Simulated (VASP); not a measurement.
# SiRu (Pm-3m) in VASP: a series of runs

Runs on SiRu. Level: PBE. Tasks: single point.

All numbers are computed with VASP 6.6.1; they aren't measurements. Logs are shortened: lines on timing, memory, paths and dates and some standing lists are left out, and cuts for length are marked.

## Step 1: The crystal as given

The structure is cubic, space group Pm-3m (No. 221). The conventional cell has a = 2.916 Å, b = 2.916 Å, c = 2.916 Å, α = 90.00°, β = 90.00°, γ = 90.00°. Ru (site symmetry m-3m) is surrounded by 8 Si at 2.53 Å. Si (site symmetry m-3m) is surrounded by 8 Ru at 2.53 Å.

The cell comes from a database or a generator and needn't be the stable form of this composition.

## Step 2: Single point, PBE

Contents of INCAR:

```
PREC     = Accurate       # precision mode
ENCUT    = 400            # plane-wave cutoff, eV
EDIFF    = 1E-7           # SCF threshold, eV
ISMEAR   = 1              # smearing method
SIGMA    = 0.05           # smearing width, eV
LREAL    = False          # projectors in reciprocal space
LASPH    = True           # aspherical terms in the spheres
NELM     = 100            # most SCF steps
ALGO     = Normal         # electronic algorithm
ISIF     = 2              # what is computed and relaxed
LWAVE    = False          # write WAVECAR
LCHARG   = False          # write CHGCAR
GGA      = PE             # functional
NBANDS   = 16             # bands
ADDGRID  = False
```

Contents of KPOINTS:

```
regular mesh
0
Gamma
  16 16 16
```

Contents of POSCAR:

```
SiRu
1.0
    2.9161240700      0.0000000000      0.0000000000
    0.0000000000      2.9161240700      0.0000000000
    0.0000000000      0.0000000000      2.9161240700
Ru Si
1 1
Direct
    0.0000000000      0.0000000000      0.0000000000
    0.5000000000      0.5000000000      0.5000000000
```

Potentials or basis: VASP PAW PBE potentials, release 64 (Ru_pv, Si).

Command:

```sh
cat potpaw_PBE.64/Ru_pv/POTCAR potpaw_PBE.64/Si/POTCAR > POTCAR
mpirun -np 1 vasp_std > vasp.out
```

OUTCAR:

```text
PREC = Accurate
   ENCUT = 400
   EDIFF = 1E-7
   ISMEAR = 1
   LREAL = False
   LASPH = True
   NELM = 100
   ISIF = 2
   GGA = PE

 Found    165 irreducible k-points:

 Following reciprocal coordinates:
            Coordinates               Weight
  0.000000  0.000000  0.000000      1.000000
  0.062500  0.000000  0.000000      6.000000
  0.125000  0.000000  0.000000      6.000000
  0.187500  0.000000  0.000000      6.000000
  0.250000  0.000000  0.000000      6.000000
  0.312500  0.000000  0.000000      6.000000
   k-points           NKPTS =    165   k-points in BZ     NKDIM =    165   number of bands    NBANDS=     16
   number of dos      NEDOS =    301   number of ions     NIONS =      2
   total plane-waves  NPLWV =   8000
   dimension x,y,z NGX =    20 NGY =   20 NGZ =   20
   dimension x,y,z NGXF=    40 NGYF=   40 NGZF=   40
   ions per type =               1   1
   NGX,Y,Z   is equivalent  to a cutoff of  11.40, 11.40, 11.40 a.u.
   NGXF,Y,Z  is equivalent  to a cutoff of  22.80, 22.80, 22.80 a.u.
 SYSTEM =  unknown system
   PREC   = accura    normal or accurate (medium, high low for compatibility)
   ISTART =      0    job   : 0-new  1-cont  2-samecut
   ICHARG =      2    charge: 1-file 2-atom 10-const
   ISPIN  =      1    spin polarized calculation?
   LNONCOLLINEAR =      F non collinear calculations
   LSORBIT =      F    spin-orbit coupling
   LASPH  =      T    aspherical Exc in radial PAW
   ENCUT  =  400.0 eV  29.40 Ry    5.42 a.u.   4.76  4.76  4.76*2*pi/ulx,y,z
   NELM   =    100;   NELMIN=  2; NELMDL= -5     # of ELM steps
   EDIFF  = 0.1E-06   stopping-criterion for ELM
   LREAL  =      F    real-space projection
   EDIFFG = 0.1E-05   stopping-criterion for IOM
   NSW    =      0    number of steps for IOM
   IBRION =     -1    ionic relax: 0-MD 1-quasi-New 2-CG
   NFREE  =      0    steps in history (QN), initial steepest desc. (CG)
   ISIF   =      2    stress and relaxation
   ISYM   =      2    0-nonsym 1-usesym 2-fastsym
   POTIM  = 0.5000    time-step for ionic-motion
   TEBEG  =    0.0;   TEEND  =   0.0 temperature during run
   PSTRESS=    0.0 pullay stress
   NELECT =      18.0000    total number of electrons
   NUPDOWN=      -1.0000    fix difference up-down
   EMIN   =  10.00;   EMAX   =-10.00  energy-range for DOS
   EFERMI =   0.00;   METHOD = LEGACY
   ISMEAR =     1;   SIGMA  =   0.05  broadening in eV -4-tet -1-fermi 0-gaus
   EFERMI_NEDOS =   21; number of points for ismear=-14 and -15
   IALGO  =     38    algorithm
   IMIX   =      4    mixing-type and parameters
     AMIX     =   0.40;   BMIX     =  1.00
     AMIX_MAG =   1.60;   BMIX_MAG =  1.00
  volume/ion in A,a.u.               =      12.40        83.67
  Fermi-wavevector in a.u.,A,eV,Ry     =   1.471272  2.780301 29.451737  2.164642
  Thomas-Fermi vector in A             =   2.586428
   LORBIT       =      0    0 simple, 1 ext, 2 COOP (PROOUT), +10 PAW based schemes
   GGA     = PE    functional components
   LHFCALC =     F    Hartree Fock is set to
   AEXX    =    0.0000 exact exchange contribution
   IVDW    =     0    specifies the selected vdW correction
   LEPSILON=     F    determine dielectric tensor
   LRPA    =     F    only Hartree local field effects (RPA)
 non-spin polarized calculation
 Methfessel and Paxton  Order N= 1 SIGMA  =   0.05
  energy-cutoff  :      400.00
  volume of cell :       24.80
 maximum number of plane-waves:       468
 NGX is ok and might be reduce to    20
   NGX =  9   NGY =  9   NGZ =  9

 number of electron      18.0000012 magnetization

 Free energy of the ion-electron system (eV)
  ---------------------------------------------------
  ext. energy  EPLUGINS =         0.00000000
  ---------------------------------------------------
  free energy    TOTEN  =       -15.89599622 eV

  energy without entropy =      -15.89590781  energy(sigma->0) =      -15.89596675

 E-fermi :  13.5573     XC(G=0): -13.2477

 val. band max:       13.5330315222   @ k =   0.3750   0.3750   0.3125
 cond. band min:      13.5599164198   @ k =   0.4375   0.4375   0.4375
 fundamental gap:      0.0268848976
 Fermi energy:        13.5572920639

 k-point     1 :       0.0000    0.0000    0.0000
  band No.  band energies     occupation
      1     -29.4176      2.00000
      2     -29.4176      2.00000
      3     -29.4176      2.00000
      4       0.2330      2.00000
      5       8.3091      2.00000
      6       8.3091      2.00000
      7      12.5437      2.00000
      8      12.5437      2.00000
      9      12.5437      2.00000
     10      16.0886      0.00000
     11      16.0886      0.00000
     12      16.0886      0.00000
     13      22.8669      0.00000
     14      22.8669      0.00000
     15      24.4560      0.00000
     16      25.0182      0.00000

 k-point     2 :       0.0625    0.0000    0.0000
  band No.  band energies     occupation
      1     -29.4284      2.00000
      2     -29.4166      2.00000
      3     -29.4166      2.00000
      4       0.3097      2.00000
      5       8.3172      2.00000
      6       8.3408      2.00000
      7      12.3755      2.00000
      8      12.3755      2.00000
      9      12.5559      2.00000
     10      15.8002      0.00000
     11      16.3116      0.00000
     12      16.3116      0.00000
     13      22.6717      0.00000
     14      23.0984      0.00000
     15      24.4586      0.00000
     16      25.2724      0.00000

 k-point     3 :       0.1250    0.0000    0.0000
  band No.  band energies     occupation
      1     -29.4590      2.00000
      2     -29.4137      2.00000
      3     -29.4137      2.00000
      4       0.5375      2.00000
      5       8.3108      2.00000
      6       8.4332      2.00000
      7      11.9730      2.00000
      8      11.9730      2.00000
      9      12.5910      2.00000
     10      15.1473      0.00000
     11      16.8804      0.00000
     12      16.8804      0.00000
     13      22.1493      0.00000
     14      23.4996      0.00000
     15      24.4621      0.00000
     16      26.1365      0.00000

 k-point     4 :       0.1875    0.0000    0.0000
  band No.  band energies     occupation
      1     -29.5052      2.00000
      2     -29.4095      2.00000
      3     -29.4095      2.00000
      4       0.9090      2.00000
      5       8.2003      2.00000
      6       8.5773      2.00000
      7      11.4937      2.00000
      8      11.4937      2.00000
      9      12.6443      2.00000
     10      14.4976     -0.00000
     11      17.6430      0.00000
     12      17.6430      0.00000
     13      21.4370      0.00000
     14      23.7803      0.00000
     15      24.4639      0.00000
     16      27.5705      0.00000

 k-point     5 :       0.2500    0.0000    0.0000
  band No.  band energies     occupation
      1     -29.5587      2.00000
      2     -29.4046      2.00000
      3     -29.4046      2.00000
      4       1.4129      2.00000
      5       7.8712      2.00000
      6       8.7576      2.00000
      7      11.0338      2.00000
      8      11.0338      2.00000
      9      12.7082      2.00000
     10      14.1133     -0.00000
     11      18.5125      0.00000
     12      18.5125      0.00000
     13      20.6704      0.00000
     14      23.9545      0.00000
     15      24.4652      0.00000
     16      27.6146      0.00000

 k-point     6 :       0.3125    0.0000    0.0000
  band No.  band energies     occupation
      1     -29.6123      2.00000
      2     -29.3997      2.00000
      3     -29.3997      2.00000
      4       2.0338      2.00000
      5       7.2778      2.00000
      6       8.9509      2.00000
      7      10.6430      2.00000
      8      10.6430      2.00000
      9      12.7734      2.00000
     10      14.0755     -0.00000
     11      19.4502      0.00000
     12      19.4502      0.00000
     13      19.9569      0.00000
     14      24.0526      0.00000
     15      24.4652      0.00000
     16      26.2823      0.00000

 [... further k-points ...]
[... 5 lines left out ...]
  --------------------------------------------------------------------------------------
  -------------------------------------------------------------------------------------
  Total        0.7807019      0.7807019      0.7807019      0.0000000      0.0000000      0.0000000
  in kB       50.4403178     50.4403178     50.4403178      0.0000000      0.0000000      0.0000000
  external PRESSURE =      50.4403178 kB  Pullay stress =       0.0000000 kB

 VOLUME and BASIS-vectors are now :
 -----------------------------------------------------------------------------
  energy-cutoff  :      400.00
  volume of cell :       24.80
      direct lattice vectors                 reciprocal lattice vectors
     2.916124070  0.000000000  0.000000000     0.342920938  0.000000000  0.000000000
     0.000000000  2.916124070  0.000000000     0.000000000  0.342920938  0.000000000
     0.000000000  0.000000000  2.916124070     0.000000000  0.000000000  0.342920938

 POSITION                                       TOTAL-FORCE (eV/Angst)
 -----------------------------------------------------------------------------------
      0.00000      0.00000      0.00000         0.000000      0.000000      0.000000
      1.45806      1.45806      1.45806         0.000000      0.000000      0.000000
 -----------------------------------------------------------------------------------
    total drift:                               -0.000000      0.000000      0.000000

  FREE ENERGIE OF THE ION-ELECTRON SYSTEM (eV)
  ---------------------------------------------------
  free  energy   TOTEN  =       -15.8959962241 eV

  energy  without entropy=      -15.8959078082  energy(sigma->0) =      -15.89596675
```

It took 22 s on 1 thread of Intel Xeon 6975P-C (Granite Rapids), shared host; peak memory 0.16 GiB.

The run converged, but some of its settings lie outside the range that counts as converged, so its numbers aren't taken as properties of the crystal.

What came out:

| Quantity | Value |
| --- | --- |
| Free energy | -15.8960 eV |
| Pressure | 5.0 GPa |
| Band gap on the k mesh | none (metal or under the smearing width) |

## Step 3: Single point, PBE

INCAR, as its differences from that of step 2:

```diff
@@ -4,3 +4,3 @@
 ISMEAR   = 1              # smearing method
-SIGMA    = 0.05           # smearing width, eV
+SIGMA    = 0.02           # smearing width, eV
 LREAL    = False          # projectors in reciprocal space
```

KPOINTS is that of step 2.

POSCAR is that of step 2.

Potentials or basis: VASP PAW PBE potentials, release 64 (Ru_pv, Si).

Command:

```sh
cat potpaw_PBE.64/Ru_pv/POTCAR potpaw_PBE.64/Si/POTCAR > POTCAR
mpirun -np 1 vasp_std > vasp.out
```

Run time: 16 s. Hardware: 1 thread of Intel Xeon 6975P-C (Granite Rapids), shared host; peak memory 0.15 GiB.

These settings aren't checked as converged: the numbers below hold their error.

Results:

- Free energy: -15.8960 eV
- Pressure: 5.1 GPa
- Band gap on the k mesh: none (metal or under the smearing width)

## Step 4: Single point, PBE

INCAR, as its differences from that of step 3:

```diff
@@ -3,4 +3,4 @@
 EDIFF    = 1E-7           # SCF threshold, eV
-ISMEAR   = 1              # smearing method
-SIGMA    = 0.02           # smearing width, eV
+ISMEAR   = -5             # smearing method
+SIGMA    = 0.15           # smearing width, eV
 LREAL    = False          # projectors in reciprocal space
```

KPOINTS is that of step 3.

POSCAR is that of step 3.

Potentials or basis: VASP PAW PBE potentials, release 64 (Ru_pv, Si).

Command:

```sh
cat potpaw_PBE.64/Ru_pv/POTCAR potpaw_PBE.64/Si/POTCAR > POTCAR
mpirun -np 1 vasp_std > vasp.out
```

OUTCAR:

```text
PREC = Accurate
   ENCUT = 400
   EDIFF = 1E-7
   ISMEAR = -5
   LREAL = False
   LASPH = True
   NELM = 100
   ISIF = 2
   GGA = PE

 Found    165 irreducible k-points:

 Following reciprocal coordinates:
            Coordinates               Weight
  0.000000  0.000000  0.000000      1.000000
  0.062500  0.000000  0.000000      6.000000
  0.125000  0.000000  0.000000      6.000000
  0.187500  0.000000  0.000000      6.000000
  0.250000  0.000000  0.000000      6.000000
  0.312500  0.000000  0.000000      6.000000
[... 82 lines left out ...]
      6       8.3123      2.00000
[... 91 lines left out ...]
      3     -29.3945      2.00000
      4       2.0323      2.00000
      5       7.2783      2.00000
      6       8.9545      2.00000
[... 8 lines left out ...]
     15      24.4720      0.00000
     16      26.2810      0.00000

 [... further k-points ...]
[... 5 lines left out ...]
  --------------------------------------------------------------------------------------
  -------------------------------------------------------------------------------------
  Total        0.7636566      0.7636566      0.7636566      0.0000000      0.0000000     -0.0000000
  in kB       49.3390381     49.3390381     49.3390381      0.0000000      0.0000000     -0.0000000
  external PRESSURE =      49.3390381 kB  Pullay stress =       0.0000000 kB

 VOLUME and BASIS-vectors are now :
 -----------------------------------------------------------------------------
  energy-cutoff  :      400.00
  volume of cell :       24.80
      direct lattice vectors                 reciprocal lattice vectors
     2.916124070  0.000000000  0.000000000     0.342920938  0.000000000  0.000000000
     0.000000000  2.916124070  0.000000000     0.000000000  0.342920938  0.000000000
     0.000000000  0.000000000  2.916124070     0.000000000  0.000000000  0.342920938

 POSITION                                       TOTAL-FORCE (eV/Angst)
 -----------------------------------------------------------------------------------
      0.00000      0.00000      0.00000         0.000000      0.000000      0.000000
      1.45806      1.45806      1.45806         0.000000      0.000000      0.000000
 -----------------------------------------------------------------------------------
    total drift:                                0.000000      0.000000      0.000000

  FREE ENERGIE OF THE ION-ELECTRON SYSTEM (eV)
  ---------------------------------------------------
  free  energy   TOTEN  =       -15.8990114244 eV

  energy  without entropy=      -15.8990114244  energy(sigma->0) =      -15.89901142
```

stdout:

```text
POSCAR found type information on POSCAR RuSi
 POSCAR found :  2 types and       2 ions
 scaLAPACK will be used
 LDA part: xc-table for (Slater+PW92), standard interpolation
 POSCAR, INCAR and KPOINTS ok, starting setup
 FFT: planning ... GRIDC
 FFT: planning ... GRID_SOFT
 FFT: planning ... GRID
 WAVECAR not read
 entering main loop
 -----------------------------------------------------------------------------
|                                                                             |
|           W    W    AA    RRRRR   N    N  II  N    N   GGGG   !!!           |
|           W    W   A  A   R    R  NN   N  II  NN   N  G    G  !!!           |
|           W    W  A    A  R    R  N N  N  II  N N  N  G       !!!           |
|           W WW W  AAAAAA  RRRRR   N  N N  II  N  N N  G  GGG   !            |
|           WW  WW  A    A  R   R   N   NN  II  N   NN  G    G                |
|           W    W  A    A  R    R  N    N  II  N    N   GGGG   !!!           |
|                                                                             |
|     Tetrahedron method does not include variations of the Fermi             |
|     occupations, so forces and stress will be inaccurate. We suggest        |
|     using a different smearing scheme ISMEAR = 1 or 2 for metals in         |
|     relaxations.                                                            |
|                                                                             |
 -----------------------------------------------------------------------------
```

Run time: 17 s. Hardware: 1 thread of Intel Xeon 6975P-C (Granite Rapids), shared host; peak memory 0.16 GiB.

The run converged, but some of its settings lie outside the range that counts as converged, so its numbers aren't taken as properties of the crystal.

Results:

* Free energy: -15.8990 eV
* Pressure: 4.9 GPa
* Band gap on the k mesh: none (metal or under the smearing width)

Caveat: tetrahedron occupations give inexact forces and stress in metals.

## Step 5: Single point, PBE

INCAR, as its differences from that of step 4:

```diff
@@ -3,3 +3,3 @@
 EDIFF    = 1E-7           # SCF threshold, eV
-ISMEAR   = -5             # smearing method
+ISMEAR   = 0              # smearing method
 SIGMA    = 0.15           # smearing width, eV
```

KPOINTS is that of step 4.

POSCAR is that of step 4.

Command:

```sh
cat potpaw_PBE.64/Ru_pv/POTCAR potpaw_PBE.64/Si/POTCAR > POTCAR
mpirun -np 1 vasp_std > vasp.out
```

It took 15 s on 1 thread of Intel Xeon 6975P-C (Granite Rapids), shared host; peak memory 0.15 GiB.

The run converged, but some of its settings lie outside the range that counts as converged, so its numbers aren't taken as properties of the crystal.

What came out:

| Quantity | Value |
| --- | --- |
| Free energy | -15.8983 eV |
| Pressure | 5.1 GPa |
| Band gap on the k mesh | none (metal or under the smearing width) |
